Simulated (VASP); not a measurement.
# HfO₂: how does this run end? (self-consistent run)

HfO₂, Pca2_1 (no. 29), 12 atoms in the cell. revPBE; PAW potentials Hf_pv, O (PBE set).

INCAR:
```
SYSTEM = HfO2
GGA = RE ; ISMEAR = 0
SIGMA = 0.03 ; LWAVE = .False.
LCHARG = .False. ; ISIF = 2
PREC = Accurate ; LASPH = .True.
LREAL = Auto ; ALGO = Normal
EDIFF = 1E-6 ; NELM = 74
GGA_COMPAT = .False. ; ENCUT = 520
EFERMI = MIDGAP ; KPAR = 7
NBANDS = 64 ; ROPT = -0.00025 -0.00025
```

KPOINTS:
```
Automatic mesh
0
Gamma
  5 5 5
  0 0 0
```

POSCAR:
```
HfO2
1.0
    5.2194633600      0.0000000000      0.0000000000
    0.0000000000      5.0047636900      0.0000000000
    0.0000000000      0.0000000000      5.0326850500
Hf O
4 8
Direct
    0.9669940000      0.7325208200      0.7414403500
    0.5330060000      0.7325208200      0.2414403500
    0.4669940000      0.2674791800      0.7414403500
    0.0330060000      0.2674791800      0.2414403500
    0.6321274500      0.9286454000      0.8792672600
    0.8678725500      0.9286454000      0.3792672600
    0.2339485200      0.5398830500      0.4922923900
    0.2660514800      0.5398830500      0.9922923900
    0.7660514800      0.4601169500      0.9922923900
    0.7339485200      0.4601169500      0.4922923900
    0.1321274500      0.0713546000      0.8792672600
    0.3678725500      0.0713546000      0.3792672600
```

Commands:
```
cat potpaw_PBE.64/Hf_pv/POTCAR potpaw_PBE.64/O/POTCAR > POTCAR
mpirun -np 8 vasp_std > vasp.out
```

## Answer

VASP stops with «M_divide: can not subdivide 8 nodes by 7».

Cause: k-point groups that do not divide the ranks. KPAR splits the MPI ranks into groups of one size, so it has to divide their number.

Changes that mend it:
```
- KPAR = 7
+ KPAR = 8
```

The faulty run was also given a lower NELM, to keep it short.
